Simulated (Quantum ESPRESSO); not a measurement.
## TlBr under changes of volume

One of the cells (31.522 Å³/atom); the others are scaled copies at fixed shape and fractional positions:

```xyz
2
Lattice="3.9800 0.0000 0.0000 0.0000 3.9800 0.0000 0.0000 0.0000 3.9800" Properties=species:S:1:pos:R:3 pbc="T T T"
Tl    0.0000    0.0000    0.0000
Br    1.9900    1.9900    1.9900
```

* Program: Quantum ESPRESSO 7.5
* Functional: PBEsol
* Potentials or basis: PseudoDojo 0.4.1 SR PBEsol standard
* Cutoff: 844 eV
* Density cutoff: 3374 eV
* k mesh: 7 × 7 × 7
* Occupations: fermi-dirac, width 0.05 eV
* Spin: no spin polarisation

```csv
volume (Å³/atom),energy over the lowest point (meV/atom),pressure (GPa),gap on the mesh (eV)
29.631,0.06,0.3,2.11
30.262,0.00,-0.3,2.14
30.892,?,?,?
31.522,5.95,-1.2,2.19
32.153,11.47,-1.6,2.22
32.783,18.41,-1.9,2.25
33.414,26.58,-2.2,2.27
```

**Question.** What does the run at 30.892 Å³/atom give?

**Answer.** Energy over the lowest point 2.05 meV/atom; pressure -0.8 GPa; gap on the mesh 2.17 eV.

Worked out: A Birch-Murnaghan fit of order 3 (a polynomial in V^(-2/3)) to the other rows has its minimum at 29.96 Å³/atom with B0 = V·E''(V) = 27 GPa and B' = 5.3. It gives 2.05 meV/atom at 30.892 Å³/atom, against the run's 2.05, and -dE/dV = -0.8 GPa, against -0.8. A straight line through the other rows of the gap, of slope 1.34 eV per unit of ln V (its deformation potential), gives 2.17 eV, against the run's 2.17.

Energies are extrapolated to zero smearing.

Caveats: spin-orbit coupling is left out, which as a rule narrows the gap of such compounds by several tenths of an eV; an odd mesh through Γ misses points on the zone boundary, where band edges often lie.

Time and hardware: 7 timed runs behind this (PBEsol single point; inputs of 2 atoms) took 9.4 to 14 s of wall time each (median 10 s), on one thread of Intel Xeon Platinum 8375C (Ice Lake). Launch command: `OMP_NUM_THREADS=1 pw.x -in pw.in > pw.out`. The hosts were shared, so the times are rough.
